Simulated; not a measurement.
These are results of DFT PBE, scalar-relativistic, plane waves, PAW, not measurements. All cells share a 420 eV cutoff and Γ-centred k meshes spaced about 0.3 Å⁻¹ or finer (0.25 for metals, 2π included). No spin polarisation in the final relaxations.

All energies are static (0 K, no zero-point motion). All come from trial cells, and lower structures may exist.

**Question.** These unrelaxed guesses for NbPS are each relaxed within their symmetry. Order them by the energy at which they end, lowest first.
A.

```xyz
6
Lattice="4.5500 -1.6750 0.0000 4.5500 1.6750 0.0000 -3.8045 0.0000 6.7519" Properties=species:S:1:pos:R:3 pbc="T T T"
Nb    0.6557    0.0000    1.3234
Nb    4.6398    0.0000    5.4285
P    -0.7113    0.0000    3.5718
P     6.0068    0.0000    3.1801
S     3.2397    0.0000    0.7427
S     2.0558    0.0000    6.0092
```

B.

```xyz
6
Lattice="-1.7512 2.4155 6.0638 1.7512 -2.4155 6.0638 1.7512 2.4155 -6.0638" Properties=species:S:1:pos:R:3 pbc="T T T"
Nb    1.7512    0.0000    1.5160
Nb    0.0000    2.4155    4.5479
P     0.0000    3.6957    0.0000
P     0.0000    1.1353    0.0000
S     0.0000    0.0000    3.3715
S     0.0000    0.0000    8.7562
```

C.

```xyz
6
Lattice="4.8609 -1.7672 0.0000 4.8609 1.7672 0.0000 -4.0137 0.0000 6.9640" Properties=species:S:1:pos:R:3 pbc="T T T"
Nb    4.9859    0.0000    5.6088
Nb    0.7222    0.0000    1.3552
P     2.1992    0.0000    6.2360
P     3.5090    0.0000    0.7280
S    -0.7119    0.0000    3.7246
S     6.4200    0.0000    3.2394
```

**Answer.** B (ends in Immm, 0 meV/atom), A (ends in C2/m, 90 meV/atom), C (ends in C2/m, 109 meV/atom).

Cells relaxed within their symmetry can be saddle points. The Immm cell has the structure into which a cell as deposited in COD relaxes. Some structure types and database cells were kept out of the candidates from the start, so a known form may be missing.

Run times: 7 of the runs behind this (PBE cell relaxation; inputs of 6 atoms) needed 22 s to 6 min of wall time each (median 2.7 min), on one thread of Intel Xeon Platinum 8259CL (Skylake/Cascade Lake). Launch command: `dft run input.yaml --threads 1 --pin off --max-ram 2560MiB --backend cpu --events-out ev --progress --plain --runs-dir out`. The hosts were shared, so the times are rough. The program was a development build.
